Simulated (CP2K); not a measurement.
# FeO (Wuestite) (Fm-3m) in CP2K: equation of state, part 2 of 2

CP2K 2026.2.

### 6 Single point, PBEsol, collinear spin, ferromagnetic start, 10.41 Å³/atom (volume scaled by 1.04)

File feo_eos.inp:

```
&GLOBAL
  PROJECT feo_eos
  RUN_TYPE ENERGY_FORCE
  PRINT_LEVEL LOW
&END GLOBAL
&FORCE_EVAL
  METHOD QS
  STRESS_TENSOR ANALYTICAL
  &DFT
    BASIS_SET_FILE_NAME BASIS_MOLOPT_UZH
    POTENTIAL_FILE_NAME POTENTIAL_UZH
    UKS T
    MULTIPLICITY 5
    WFN_RESTART_FILE_NAME previous-RESTART.kp
    &MGRID
      CUTOFF 600
      REL_CUTOFF 60
      NGRIDS 5
    &END MGRID
    &QS
      METHOD GPW
      EPS_DEFAULT 1.0E-10
    &END QS
    &KPOINTS
      SCHEME MONKHORST-PACK 11 11 11
      GAMMA_CENTERED T
      SYMMETRY T
      SYMMETRY_BACKEND SPGLIB
    &END KPOINTS
    &SCF
      SCF_GUESS RESTART
      EPS_SCF 1.0E-6
      MAX_SCF 150
      ADDED_MOS 13 17
      CHOLESKY OFF
      EPS_EIGVAL 1.0E-7
      &DIAGONALIZATION ON
        ALGORITHM STANDARD
      &END DIAGONALIZATION
      &MIXING ON
        METHOD PULAY_MIXING
        ALPHA 0.4
        BETA 1.5
        NBUFFER 6
      &END MIXING
      &SMEAR ON
        METHOD FERMI_DIRAC
        ELECTRONIC_TEMPERATURE [K] 580.226
      &END SMEAR
    &END SCF
    &XC
      &XC_FUNCTIONAL
        &PBE
          PARAMETRIZATION PBESOL
        &END PBE
      &END XC_FUNCTIONAL
    &END XC
    &PRINT
      &KPOINTS ON
      &END KPOINTS
      &MULLIKEN ON
      &END MULLIKEN
      &MO ON
        ENERGIES T
        OCCUPATION_NUMBERS T
        &EACH
          QS_SCF 0
        &END EACH
        ADD_LAST NUMERIC
      &END MO
    &END PRINT
  &END DFT
  &SUBSYS
    &CELL
      A 3.0883083532 0.0000000000 0.0000000000
      B 1.5441541767 2.6745534887 0.0000000000
      C 1.5441541767 0.8915178296 2.5215932113
      PERIODIC XYZ
    &END CELL
    &COORD
      Fe  0.0000000000 0.0000000000 0.0000000000
      O   3.0883083533 1.7830356592 1.2607966056
    &END COORD
    &KIND Fe
      BASIS_SET TZVP-MOLOPT-PBE-GTH-q16
      POTENTIAL GTH-PBE-q16
      MAGNETIZATION 3.0
    &END KIND
    &KIND O
      BASIS_SET TZVP-MOLOPT-PBE-GTH-q6
      POTENTIAL GTH-PBE-q6
    &END KIND
    &PRINT
      &ATOMIC_COORDINATES ON
      &END ATOMIC_COORDINATES
      &CELL ON
      &END CELL
    &END PRINT
  &END SUBSYS
  &PRINT
    &FORCES ON
    &END FORCES
    &STRESS_TENSOR ON
    &END STRESS_TENSOR
  &END PRINT
&END FORCE_EVAL
```

Potentials or basis: POTENTIAL_UZH Fe GTH-PBE-q16, O GTH-PBE-q6; TZVP-MOLOPT-PBE-GTH basis.

Started as:

```sh
$ OMP_NUM_THREADS=1 cp2k.psmp -i feo_eos.inp -o feo_eos.out
```

It converged, with:

- Free energy: -3793.4816 eV
- Pressure: -13.8 GPa
- Net moment: 4.00 μB per cell
- Absolute moment: 4.02 μB per cell
- Site moments: Fe +3.77; O +0.23 μB
- Mulliken charges: Fe +1.31; O -1.31 e

Caveat: Mulliken charges move with the basis; the potentials were made for another functional, which shifts forces and pressure; the basis of atomic orbitals isn't converged, which shifts pressures, moduli and gaps; a cell with one magnetic atom can't hold antiferromagnetic order, which such compounds often take.

### 7 Single point, PBEsol, collinear spin, ferromagnetic start, 9.41 Å³/atom (volume scaled by 0.94)

Changes to feo_eos.inp since step 6:

```diff
@@ -74,5 +74,5 @@
     &CELL
-      A 3.0883083532 0.0000000000 0.0000000000
-      B 1.5441541767 2.6745534887 0.0000000000
-      C 1.5441541767 0.8915178296 2.5215932113
+      A 2.9859703723 0.0000000000 0.0000000000
+      B 1.4929851862 2.5859261974 0.0000000000
+      C 1.4929851862 0.8619753992 2.4380345998
       PERIODIC XYZ
@@ -81,3 +81,3 @@
       Fe  0.0000000000 0.0000000000 0.0000000000
-      O   3.0883083533 1.7830356592 1.2607966056
+      O   2.9859703724 1.7239507983 1.2190172999
     &END COORD
```

Started as:

```sh
$ OMP_NUM_THREADS=1 cp2k.psmp -i feo_eos.inp -o feo_eos.out
```

The run converged. Its results:

```
Free energy      : -3793.5487 eV
Pressure         : 4.8 GPa
Net moment       : 4.00 μB per cell
Absolute moment  : 4.01 μB per cell
Site moments     : Fe +3.77; O +0.23 μB
Mulliken charges : Fe +1.34; O -1.34 e
```

Caveat: Mulliken charges move with the basis; the potentials were made for another functional, which shifts forces and pressure; the basis of atomic orbitals isn't converged, which shifts pressures, moduli and gaps; a cell with one magnetic atom can't hold antiferromagnetic order, which such compounds often take.

### 8 Single point, PBEsol, collinear spin, ferromagnetic start, 10.61 Å³/atom (volume scaled by 1.06)

Changes to feo_eos.inp since step 7:

```diff
@@ -74,5 +74,5 @@
     &CELL
-      A 2.9859703723 0.0000000000 0.0000000000
-      B 1.4929851862 2.5859261974 0.0000000000
-      C 1.4929851862 0.8619753992 2.4380345998
+      A 3.1079796374 0.0000000000 0.0000000000
+      B 1.5539898188 2.6915893205 0.0000000000
+      C 1.5539898188 0.8971964402 2.5376547476
       PERIODIC XYZ
@@ -81,3 +81,3 @@
       Fe  0.0000000000 0.0000000000 0.0000000000
-      O   2.9859703724 1.7239507983 1.2190172999
+      O   3.1079796375 1.7943928803 1.2688273738
     &END COORD
```

Potentials or basis: POTENTIAL_UZH Fe GTH-PBE-q16, O GTH-PBE-q6; TZVP-MOLOPT-PBE-GTH basis.

Started as:

```sh
$ OMP_NUM_THREADS=1 cp2k.psmp -i feo_eos.inp -o feo_eos.out
```

feo_eos.out:

```text

 CP2K| version string:                                       CP2K version 2026.2
 CP2K| Input file name                                               feo_eos.inp

 GLOBAL| Force Environment number                                              1
 GLOBAL| Basis set file name                                    BASIS_MOLOPT_UZH
 GLOBAL| Potential file name                                       POTENTIAL_UZH
 GLOBAL| MM Potential file name                                     MM_POTENTIAL
 GLOBAL| Coordinate file name                                      __STD_INPUT__
 GLOBAL| Method name                                                        CP2K
 GLOBAL| Project name                                                    feo_eos
 GLOBAL| Run type                                                   ENERGY_FORCE
 GLOBAL| FFT library                                                       FFTW3
[... 6 lines left out ...]
 GLOBAL| Total number of message passing processes                             1
 GLOBAL| Number of threads for this process                                    1
 GLOBAL| CPU model name                                                  UNKNOWN

 CELL| Volume [angstrom^3]:                                            21.228509
 CELL| Vector a [angstrom]:       3.108     0.000     0.000   |a| =     3.107980
 CELL| Vector b [angstrom]:       1.554     2.692     0.000   |b| =     3.107980
 CELL| Vector c [angstrom]:       1.554     0.897     2.538   |c| =     3.107980
 CELL| Angle (b,c), alpha [degree]:                                    60.000000
 CELL| Angle (a,c), beta  [degree]:                                    60.000000
 CELL| Angle (a,b), gamma [degree]:                                    60.000000
 CELL| Numerically orthorhombic:                                              NO
 CELL| Periodicity                                                           XYZ

 CELL_REF| Volume [angstrom^3]:                                        21.228509
 CELL_REF| Vector a [angstrom     3.108     0.000     0.000   |a| =     3.107980
 CELL_REF| Vector b [angstrom     1.554     2.692     0.000   |b| =     3.107980
 CELL_REF| Vector c [angstrom     1.554     0.897     2.538   |c| =     3.107980
 CELL_REF| Angle (b,c), alpha [degree]:                                60.000000
 CELL_REF| Angle (a,c), beta  [degree]:                                60.000000
 CELL_REF| Angle (a,b), gamma [degree]:                                60.000000
 CELL_REF| Numerically orthorhombic:                                          NO
 CELL_REF| Periodicity                                                       XYZ
[... 10 lines left out ...]

  Total number of            - Atomic kinds:                                   2
                             - Atoms:                                          2
[... 140 lines left out ...]

  Overlap energy of the core charge distribution:               0.00000000000000
  Self energy of the core charge distribution:               -242.16844993214596
  Core Hamiltonian energy:                                     67.94983278350330
  Hartree energy:                                              51.38177677137799
  Exchange-correlation energy:                                -16.56919355952022
  Electronic entropic energy:                                  -0.00045989422474
  Fermi energy:                                                 0.38681357960862

  Total energy:                                              -139.40649383150662
  Total energy (extrapolated to T->0):                       -139.40626388439426

 MO| ALPHA EIGENVALUES AND OCCUPATION NUMBERS FOR K POINT 1
 MO|
 MO|  Index      Eigenvalue [a.u.]        Eigenvalue [eV]             Occupation
 MO|      1              -2.925101             -79.596034               1.000000
 MO|      2              -1.679872             -45.711651               1.000000
 MO|      3              -1.678612             -45.677348               1.000000
 MO|      4              -1.678612             -45.677347               1.000000
 MO|      5              -0.327359              -8.907896               1.000000
 MO|      6               0.072983               1.985973               1.000000
[... 439 lines left out ...]
 MO|     25               1.955301              53.206434               0.000000
 MO|     26               2.017987              54.912213               0.000000
 MO| Sum:                                                               9.000002
 MO| E(Fermi):            0.386814 a.u.         10.525733 eV

 [... the levels of further k-points ...]

  Integrated spin density:                                          4.0075562439
  Integrated absolute spin density:                                 4.0209119546

 !-----------------------------------------------------------------------------!
                     Mulliken Population Analysis

 #  Atom  Element  Kind  Atomic population (alpha,beta) Net charge  Spin moment
       1     Fe       1         9.237873     5.457372     1.304756     3.780501
       2     O        2         3.765906     3.538850    -1.304756     0.227055
 # Total charge and spin       13.003778     8.996222     0.000000     4.007556

 !-----------------------------------------------------------------------------!

 ENERGY| Total FORCE_EVAL ( QS ) energy [hartree]           -139.406502484277240

 FORCES| Atomic forces [hartree/bohr]
 FORCES|   Atom     x               y               z               |f|
 FORCES|      1  2.35071033E-12  5.28337013E-11 -5.01026241E-12   5.31227687E-11
 FORCES|      2 -1.33948725E-12 -5.10285400E-11  1.32394628E-12   5.10632838E-11
 FORCES| Sum     1.01122308E-12  1.80516126E-12 -3.68631613E-12
 FORCES| Total atomic force                                       4.22730481E-12

 STRESS| Analytical stress tensor [bar]
 STRESS|                        x                   y                   z
 STRESS|      x       -1.63169786369E+05   3.80487640143E+01   2.68968859625E+01
 STRESS|      y        3.80487640143E+01  -1.63213369051E+05   1.54623188074E+01
 STRESS|      z        2.68968859625E+01   1.54623188074E+01  -1.63224204048E+05
 STRESS| 1/3 Trace                                            -1.63202453156E+05
 STRESS| Determinant                                          -4.34690345595E+15

 STRESS| Eigenvectors and eigenvalues of the analytical stress tensor [bar]
 STRESS|                        1                   2                   3
 STRESS| Eigenvalues  -1.63235467398E+05  -1.63235164605E+05  -1.63136727465E+05
 STRESS|      x          -0.573052667159     -0.080238566204      0.815581027952
 STRESS|      y           0.739410022936     -0.479765691245      0.472332191880
 STRESS|      z           0.353388537793      0.873720008926      0.334260209057
```

Results:

```
Free energy      : -3793.4439 eV
Pressure         : -16.3 GPa
Net moment       : 4.01 μB per cell
Absolute moment  : 4.02 μB per cell
Site moments     : Fe +3.78; O +0.23 μB
Mulliken charges : Fe +1.30; O -1.30 e
```

Caveat: Mulliken charges move with the basis; the potentials were made for another functional, which shifts forces and pressure; the basis of atomic orbitals isn't converged, which shifts pressures, moduli and gaps; a cell with one magnetic atom can't hold antiferromagnetic order, which such compounds often take.

### 9 Equation of state, PBEsol, collinear spin, ferromagnetic start

Potentials or basis: POTENTIAL_UZH Fe GTH-PBE-q16, O GTH-PBE-q6; TZVP-MOLOPT-PBE-GTH basis.

No new run: the results of the series are fitted here.

What came out:

```
Equilibrium volume                      : 9.62 Å³/atom
Bulk modulus                            : 209 GPa
Pressure derivative of the bulk modulus : 4.6
```

Energy against volume, from the lowest point:
| volume (Å³/atom) | energy (meV/atom) |
| --- | --- |
| 9.413 | 3.10 |
| 9.613 | 0.00 |
| 9.813 | 2.36 |
| 10.013 | 9.60 |
| 10.214 | 21.19 |
| 10.414 | 36.65 |
| 10.614 | 55.50 |

Caveat: the potentials were made for another functional, which shifts forces and pressure; the basis of atomic orbitals isn't converged, which shifts pressures, moduli and gaps.
